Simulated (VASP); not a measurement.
CsBr, 2 atoms in the cell. The structure is orthorhombic, space group Pmmm (No. 47). The conventional cell has a = 4.179 Å, b = 4.286 Å, c = 4.393 Å, α = 90.00°, β = 90.00°, γ = 90.00°. Cs (site symmetry mmm) has 8 Br at 3.71 Å and 2 Cs at 4.18 Å as nearest neighbours. Around Br (site symmetry mmm) lie 8 Cs at 3.71 Å and 2 Br at 4.18 Å.  The cell isn't the ideal one: strain +0.0250 x Voigt [1, -1, 0, 0, 0, 0], atoms carried along.

- Program: VASP 6.6.1
- Task: single point
- Functional: LDA
- Potentials or basis: VASP PAW LDA potentials, release 64 (Cs_sv, Br)
- Cutoff: 520 eV
- k mesh: 6 × 6 × 6
- Occupations: gaussian, width 0.05 eV
- Spin: no spin polarisation
- Dipole correction: no
- Further INCAR settings: ALGO = Fast; EDIFF = 1e-07; NBANDS = 15

Potentials or basis: VASP PAW LDA potentials, release 64 (Cs_sv, Br).

Command:

```console
$ cat potpaw_LDA.64/Cs_sv/POTCAR potpaw_LDA.64/Br/POTCAR > POTCAR
$ mpirun -np 1 vasp_std > vasp.out
```

Hardware: 1 thread of Intel(R) Xeon(R) Platinum 8488C (Sapphire Rapids), with other jobs on the host.

Q: Estimate the wall time of this run.

A: Run time: 52 s on 1 thread of Intel(R) Xeon(R) Platinum 8488C (Sapphire Rapids), with other jobs on the host, peak memory 0.2 GiB. Counts: scf iterations 14, k points 64.
